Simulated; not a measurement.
Runs of the program on RbCl. It takes space group Fm-3m (No. 225, cubic). Conventional cell: a = 6.548 Å, b = 6.548 Å, c = 6.548 Å, α = 90.00°, β = 90.00°, γ = 90.00°. Rb (site symmetry m-3m) has 6 Cl at 3.27 Å as nearest neighbours. Cl (site symmetry m-3m) is surrounded by 6 Rb at 3.27 Å.

```tsv
task	level	potentials or basis	k mesh	cutoff (eV)	basis error allowed	gap on the mesh (eV)	pressure (GPa)
single point	HSE06	all-electron PAW datasets made for the crystal	6 × 6 × 6	250	-	6.35	0.9
band structure	PBEsol	all-electron LAPW, scalar-relativistic	7 × 7 × 7	130	0.001 eV/atom	4.89	0.0
band structure	r2SCAN	all-electron LAPW, scalar-relativistic	7 × 7 × 7	130	0.001 eV/atom	5.65	0.5
band structure	LDA	all-electron LAPW, scalar-relativistic	7 × 7 × 7	130	0.001 eV/atom	(b)	(c)
single point	PBE0	all-electron PAW datasets made for the crystal	6 × 6 × 6	250	-	7.09	(a)
```

Alike in all rows: no spin polarisation; cell as given; smearing fermi-dirac 0.05 eV.

Estimate the missing entries.

(a) 0.8; (b) 4.60; (c) -1.4.

A k mesh can miss the band edges, and the runs leave out spin-orbit coupling on Rb.

The runs don't all hold the same shells in valence.

Runs at the PBE level aren't shown here.

Wall times with 2 atoms in the input: LDA band structure, 7.5 s; PBEsol band structure, 9.1 s; r2SCAN band structure, 10 s; PBE0 single point, 90 s; HSE06 single point, 91 s. They ran on one thread of Intel Xeon Platinum 8375C (Ice Lake). The times give a sense of scale, and aren't a controlled comparison. The hosts were shared with other jobs. The program was a development build.
